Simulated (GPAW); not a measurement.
A run of GPAW 26.7.0 is set up as follows.

The input run.py:

```python
from ase import Atoms
from ase.filters import FrechetCellFilter
from ase.io import write
from ase.optimize import BFGS
from ase.units import GPa
from gpaw import GPAW, PW, setup_paths

setup_paths.insert(0, '.')

atoms = Atoms(['Ga', 'P'],
              cell=[[0.0, 2.72525, 2.72525],
                    [2.72525, 0.0, 2.72525],
                    [2.72525, 2.72525, 0.0]],
              scaled_positions=[[0.0, 0.0, 0.0],
                                [0.75, 0.75, 0.75]],
              pbc=True)

calc = GPAW(mode=PW(600),
            xc='PBEsol',
            kpts={'size': (8, 8, 8), 'gamma': True},
            occupations={'name': 'fermi-dirac', 'width': 0.05},
            nbands=11,
            convergence={'density': 1e-05, 'forces': 0.0001},
            maxiter=150,
            txt='gpaw.txt')
atoms.calc = calc
opt = BFGS(FrechetCellFilter(atoms, scalar_pressure=30 * GPa), trajectory='relax.traj', logfile='-')
done = opt.run(fmax=0.02, steps=60)
calc.write('gs.gpw')
write('result.traj', atoms)
print('Converged:', done)
print('Cell:', atoms.cell.cellpar().round(4))
print('Volume:', round(atoms.get_volume(), 4))
print(atoms.get_scaled_positions().round(5))
```

Potentials or basis: PAW data sets generated in the run's folder for this functional, pw.

Run with:

```console
$ gpaw-setup -f PBEsol Ga P
$ OMP_NUM_THREADS=1 python run.py
```

Task: What does it give for the band gap on the k mesh?

Result: 1.05 eV, indirect (least direct gap 3.49 eV).

Task: What does it give for the relaxed volume?

Result: 16.64 Å³/atom.

Task: Predict the relaxed cell.

Result: a = 3.610 Å, b = 3.610 Å, c = 3.610 Å, α = 60.00°, β = 60.00°, γ = 60.00°.

Task: What does it give for the space group after relaxing (to 0.05 Å)?

Result: F-43m (No. 216).

Step by step:
```tsv
step	energy change (eV)	largest force (eV/Å)	pressure (GPa)	volume (Å³)
1	0.0000	0.0000	1.54	40.48
2	0.1046	0.0000	10.16	37.48
3	0.7474	0.0000	34.50	32.58
4	0.5953	0.0000	29.57	33.34
5	0.6080	0.0000	29.99	33.27
```

Caveat: the data sets keep Ga 3d, Li 1s and Be 1s frozen, and some such compounds lay over 1.5 % in volume off other programs; the real-space grid changes only in steps as the cell moves; the volume moved by over 15 % at a fixed basis, so the end points are rough. A k mesh can miss the band edges.

Timing: the PBEsol cell relaxation behind this (2 atoms in its input) needed 46 s of wall time on one thread of Arm Neoverse V1. The host was shared, so the time is rough.
